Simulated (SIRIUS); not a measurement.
**AlP under changes of volume**

One of the cells (20.246 Å³/atom); the others are scaled copies at fixed shape and fractional positions:

```
P Al
1.0
     0.00000    2.72550    2.72550
     2.72550    0.00000    2.72550
     2.72550    2.72550    0.00000
P Al
1 1
Direct
  0.75000 0.75000 0.75000
  0.00000 0.00000 0.00000
```

* Program: SIRIUS 7.12.0
* Functional: WC
* Potentials or basis: all-electron FP-LAPW
* Cutoff: 179 eV
* Basis: apw+lo standard
* k mesh: 8 × 8 × 8
* Occupations: fermi-dirac, width 0.05 eV
* Spin: no spin polarisation

| volume (Å³/atom) | energy over the lowest point (meV/atom) | gap on the mesh (eV) |
| --- | --- | --- |
| 19.031 | 29.12 | 1.31 |
| 19.436 | ? | ? |
| 19.841 | 4.45 | 1.40 |
| 20.246 | 0.00 | 1.44 |
| 20.651 | 0.14 | 1.48 |
| 21.056 | 4.41 | 1.51 |
| 21.461 | 12.35 | 1.54 |

What does the run at 19.436 Å³/atom give?

Energy over the lowest point 13.99 meV/atom; gap on the mesh 1.36 eV.

Worked out: A Birch-Murnaghan fit of order 3 (a polynomial in V^(-2/3)) to the other rows has its minimum at 20.43 Å³/atom with B0 = V·E''(V) = 87 GPa and B' = 4.3. It gives 13.96 meV/atom at 19.436 Å³/atom, against the run's 13.99. A straight line through the other rows of the gap, of slope 1.92 eV per unit of ln V, gives 1.36 eV, against the run's 1.36.

Energies are extrapolated to zero smearing.

A mesh can miss the band edges.

Run times: 7 timed runs behind this (WC equation of state; inputs of 2 atoms) took 28 to 31 s of wall time each (median 29 s), on one thread of Arm Neoverse V2. The hosts were shared, so the times are rough.
